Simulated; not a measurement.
**SnO, one structure, two calculations**

Cell: a structure deposited in the COD, its atoms then relaxed with PBE in this cell.

```cif
data_structure
_symmetry_space_group_name_H-M 'P 1'
_symmetry_Int_Tables_number 1
_cell_length_a 3.7986
_cell_length_b 3.7986
_cell_length_c 11.1200
_cell_angle_alpha 90.000
_cell_angle_beta 90.000
_cell_angle_gamma 97.685
_cell_volume 159.02
loop_
_atom_site_label
_atom_site_type_symbol
_atom_site_fract_x
_atom_site_fract_y
_atom_site_fract_z
_atom_site_occupancy
Sn1 Sn 0.00006 0.99994 0.98582 1
Sn2 Sn 0.99994 0.00006 0.48582 1
Sn3 Sn 0.49968 0.50032 0.27117 1
Sn4 Sn 0.50032 0.49968 0.77117 1
O5 O 0.99981 0.50000 0.37851 1
O6 O 0.00019 0.50000 0.87851 1
O7 O 0.50000 0.00019 0.37851 1
O8 O 0.50000 0.99981 0.87851 1
```

Atoms are numbered from 1 in the order listed; like atoms form one site, named after its first atom.

First run. Level of theory: DFT, PBE, plane waves and PAW, scalar-relativistic, 420 eV cutoff, Γ-centred 12×12×5 k-points, Fermi–Dirac smearing 0.05 eV.

```tsv
site	atom	V_zz (10²¹ V/m²)	η
Sn	1	-18.44	0.31
O	5	-5.04	0.42
```

Second run. The same atoms and settings, except that the functional is r2SCAN, the cutoff is 500 eV, the mesh is 8×8×3 and the Fermi–Dirac smearing is 0.02 eV.

(1) What does the second run give?

## Answers

(1) 

```json
{"site": "Sn", "atom": "1", "V_zz": "-19.71", "η": "0.27", "change of V_zz": "-1.27"}
{"site": "O", "atom": "5", "V_zz": "-5.30", "η": "0.40", "change of V_zz": "-0.26"}
```

The largest change of V_zz is on Sn, from -18.44 to -19.71. In per cent, |V_zz| changes by +7 on Sn, +5 on O (all sites that start above 0.5). Isomer shifts (Sn against SnO₂, from the density at the nucleus and a line fitted to measured compounds for each functional; the lines scatter by about 0.1 mm/s, so smaller changes between functionals mean little): Sn 2.80 → 2.80 mm/s.

Without spin–orbit coupling (the program notes it for Sn) the gradients can shift by some per cent, and by up to a factor of two, as the program warns. The database positions were far from equilibrium, so the relaxed structure may not be the compound's real one.
For the first run: At this cell the PBE pressure is 2.1 GPa (principal stresses up to 13 GPa in size), so it isn't the equilibrium cell of PBE. The entry's cell may itself be off.
For the second run: At this cell the r2SCAN pressure is -1.5 GPa (principal stresses up to 11 GPa in size), so it isn't the equilibrium cell of r2SCAN. The entry's cell may itself be off. The largest force is 0.5 eV/Å, so the atoms aren't at the calculated equilibrium and relaxing them would move these values. With these PAW files V_zz is typically within 2 to 3 % of all-electron values, but misses above 10 % occur on Sn.

Of two timed runs behind this (inputs of 8 atoms), the shorter took 44 s of wall time and the longer 4.4 min, on one thread of Intel Xeon 6975P-C (Granite Rapids). Launch command: `dft run input.yaml --threads 1 --pin off --max-ram 3072MiB --backend cpu --events-out ev --progress --plain --runs-dir out`. The hosts were shared, and the program was a development build.
